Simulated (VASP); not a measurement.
A run of VASP 6.6.1 is set up as follows.

Contents of INCAR:

```
SYSTEM = InAs
ALGO = Fast ; EDIFF = 1E-6
ENCUT = 520 ; GGA = PS
ISIF = 2 ; ISMEAR = 0
LASPH = .TRUE. ; LCHARG = .FALSE.
LREAL = .FALSE. ; LWAVE = .FALSE.
NBANDS = 26 ; NELM = 100
PREC = Accurate ; SIGMA = 0.1
```

The input KPOINTS:

```
k-points
0
G
  9 9 6
  0 0 0
```

File POSCAR:

```
InAs
1.0
    4.3113997005      0.0000000000      0.0000000000
   -2.1556998503      3.7337816665      0.0000000000
    0.0000000000      0.0000000000      7.0887855800
In As
2 2
Direct
    0.6666666700      0.3333333300      0.5005881400
    0.3333333300      0.6666666700      0.0005881400
    0.6666666700      0.3333333300      0.8749118600
    0.3333333300      0.6666666700      0.3749118600
```

Potentials or basis: VASP PAW PBE potentials, release 64 (In_d, As).

Launch:

```console
$ cat potpaw_PBE.64/In_d/POTCAR potpaw_PBE.64/As/POTCAR > POTCAR
$ mpirun -np 1 vasp_std > vasp.out
```

Q: Estimate the pressure.

A: -0.7 GPa.

Q: Estimate the band gap on the k mesh.

A: None (metal or under the smearing width).

Forces in eV/Å, atoms in the order of the input:
```
In   0.000  0.000 -0.002
In   0.000  0.000 -0.002
As   0.000  0.000  0.002
As   0.000  0.000  0.002
```

Caveat: the PAW data sets were made with another functional, which shifts forces and pressure a little.

The PBEsol single point behind this (4 atoms in its input) took 2.6 min of wall time on one MPI rank of AMD EPYC 7R13 (Zen 3). The host was shared with other jobs, which can slow a run.
